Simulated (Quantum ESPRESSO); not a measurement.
The system is CuO (Tenorite).

```
CELL_PARAMETERS angstrom
2.34185 -1.71130 0.00000
2.34185 1.71130 0.00000
-0.85003 0.00000 5.05787
ATOMIC_POSITIONS crystal
Cu 0.50000 0.00000 0.50000
Cu 0.00000 0.50000 0.00000
O 0.41840 0.58160 0.75000
O 0.58160 0.41840 0.25000
```

Base run:

```yaml
Program: Quantum ESPRESSO 7.5
Functional: LDA
Potentials_or_basis: GBRV 1.5 LDA
Cutoff: 762 eV
Density_cutoff: 6095 eV
k_mesh: 8 × 8 × 4
Occupations: fermi-dirac, width 0.05 eV
Spin: no spin polarisation
```

Its results: band gap on the k mesh none (metal or under the smearing width); pressure -8.8 GPa; largest force 0.455 eV/Å.

Task: The run is repeated on the same cell with these changes: functional from LDA to PBEsol; potentials or basis from GBRV 1.5 LDA to GBRV 1.5 PBEsol. What comes out?

Result: Band gap on the k mesh none (metal or under the smearing width); pressure -2.2 GPa; largest force 0.353 eV/Å.

Caveats: the run has no spin polarisation; semilocal functionals often make such compounds metallic where correlation or magnetic order opens a gap, which also shifts bond lengths; the Wannier minimisation didn't converge (some runs).

Of two timed runs behind this (inputs of 4 atoms), the shorter took 5.7 min of wall time and the longer 8.3 min, on one thread of Intel Xeon 6975P-C (Granite Rapids) or Intel Xeon Platinum 8259CL (Skylake/Cascade Lake). The hosts were shared with other jobs, which can slow a run.
